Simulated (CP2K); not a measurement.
Runs of CP2K 2026.2 on BaC2. The structure is tetragonal, space group I4/mmm (No. 139). Conventional cell: a = 4.407 Å, b = 4.407 Å, c = 7.269 Å, α = 90.00°, β = 90.00°, γ = 90.00°. Ba (site symmetry 4/mmm) has 10 C at 3.00 to 3.18 Å as nearest neighbours. Around C (site symmetry 4mm) lie 1 C at 1.26 Å. The cell comes from a database or a generator and needn't be the stable form of this composition.

```csv
task,level,potentials or basis,cell,k mesh,smearing,EPS_DEFAULT,k points reduced by the point group,NGRIDS,points a segment of the path (NPOINTS),bands added on the path,gap on the mesh (eV),pressure (GPa),largest force (eV/Å)
band structure,r2SCAN,"POTENTIAL_UZH Ba GTH-SCAN-q10, C GTH-SCAN-q4; TZVP-MOLOPT-SCAN-GTH basis",as given,9 × 9 × 9,fermi-dirac 0.0259 eV,1.0E-9,yes,5,6,6,(d),-0.5,(c)
band structure,TB-mBJ,"POTENTIAL_UZH Ba GTH-PBE-q10, C GTH-PBE-q4; TZVP-MOLOPT-PBE-GTH basis",as given,9 × 9 × 9,fermi-dirac 0.05 eV,1.0E-9,yes,4,6,4,(a),-,-
band structure,PBEsol,"POTENTIAL_UZH Ba GTH-PBE-q10, C GTH-PBE-q4; TZVP-MOLOPT-PBE-GTH basis",as given,9 × 9 × 9,fermi-dirac 0.05 eV,1.0E-9,yes,4,10,6,(b),-1.3,0.35
band structure,LDA,"GTH_POTENTIALS Ba GTH-PADE-q10, C GTH-PADE-q4; TZVP-MOLOPT-PBE-GTH basis",as given,9 × 9 × 9,fermi-dirac 0.01 eV,1.0E-10,yes,5,8,6,1.53,-3.9,0.54
relaxation of cell and atoms,PBEsol,"POTENTIAL_UZH Ba GTH-PBE-q10, C GTH-PBE-q4; DZVP-MOLOPT-PBE-GTH basis",relaxed,7 × 7 × 7,fermi-dirac 0.01 eV,1.0E-9,-,4,-,-,1.33,0.0,0.02
```

Alike in all rows: no spin polarisation.

Problem. Fill in the values left out.

Solution. (a) 2.16; (b) 1.52; (c) 0.78; (d) 1.98.

Caveats: spin-orbit coupling is left out, which moves the levels of the heavy elements; the basis of atomic orbitals isn't converged, which shifts pressures, moduli and gaps; the potentials were made for another functional, which shifts forces and pressure (some runs); this is a model potential without an energy functional, so only levels have meaning (some runs); an odd mesh through Γ misses points on the zone boundary, where band edges often lie (some runs).

A k mesh can miss the band edges, and the runs leave out spin-orbit coupling on Ba.

Wall times with 3 atoms in the input: r2SCAN band structure, 61 s on one thread; PBEsol band structure, 73 s on one thread; LDA band structure, 80 s on one thread; PBEsol cell relaxation, 3.1 min on 2 threads; TB-mBJ band structure, 3.7 min on one thread. They ran on AMD EPYC 9R45 (Zen 5) or Arm Neoverse V1. Launch command of the longest: `OMP_NUM_THREADS=1 cp2k.psmp -i bac2_bands.inp -o bac2_bands.out`. Each time covers all that its run computed. The hosts were shared with other jobs, which can slow a run.
